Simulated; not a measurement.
## CaNiN: magnetovolume behaviour

Theory: DFT PBE, scalar-relativistic, plane waves, PAW.

```cif
data_structure
_symmetry_space_group_name_H-M 'P 1'
_symmetry_Int_Tables_number 1
_cell_length_a 3.6511
_cell_length_b 3.6511
_cell_length_c 7.1471
_cell_angle_alpha 90.000
_cell_angle_beta 90.000
_cell_angle_gamma 90.000
_cell_volume 95.28
loop_
_atom_site_label
_atom_site_type_symbol
_atom_site_fract_x
_atom_site_fract_y
_atom_site_fract_z
_atom_site_occupancy
Ca1 Ca 0.00000 0.00000 0.25000 1
Ca2 Ca 0.00000 0.00000 0.75000 1
Ni1 Ni 0.50000 0.50000 0.00000 1
Ni2 Ni 0.50000 0.50000 0.50000 1
N1 N 0.00000 0.50000 0.00000 1
N2 N 0.50000 0.00000 0.50000 1
```

The plane-wave cutoff is 420 eV. The Γ-centred k-mesh is 10×10×6. The occupation rule is Gaussian smearing, 0.1 eV and the list of starting moments (μB, in atom order) is 0 0 3.5 3.5 0 0. The check for lower electronic states after the SCF is off.

The cell is scaled evenly at fixed fractional positions, V₀ being the volume of the cell shown; start: large parallel starting moments. The states are those that the runs reached from these starts; a lower one can exist. Energies are extrapolated to zero smearing.

Site moments are spin moments in atom-centred spheres that scale with the neighbour distance.

| V/V₀ | E above lowest (meV/atom) | P (GPa) | cell moment (μB) | site moments (μB) |
| --- | --- | --- | --- | --- |
| 1.000 | 0.0 | -6.7 | 0.00 | none over 0.05 |
| 1.057 | 49.6 | -10.7 | 0.00 | none over 0.05 |
| 1.132 | ? | ? | ? | ? |
| 1.226 | 292.5 | -16.5 | 1.58 | Ni +0.59 (×2), N +0.18 (×2) |

Fill in the withheld rows.

The withheld rows:

| V/V₀ | E above lowest (meV/atom) | P (GPa) | cell moment (μB) | site moments (μB) |
| --- | --- | --- | --- | --- |
| 1.132 | 144.8 | -14.4 | 0.00 | none over 0.05 |

Cost: 4 runs of about 15 core-minutes in all, on Arm Neoverse V1 (shared hosts).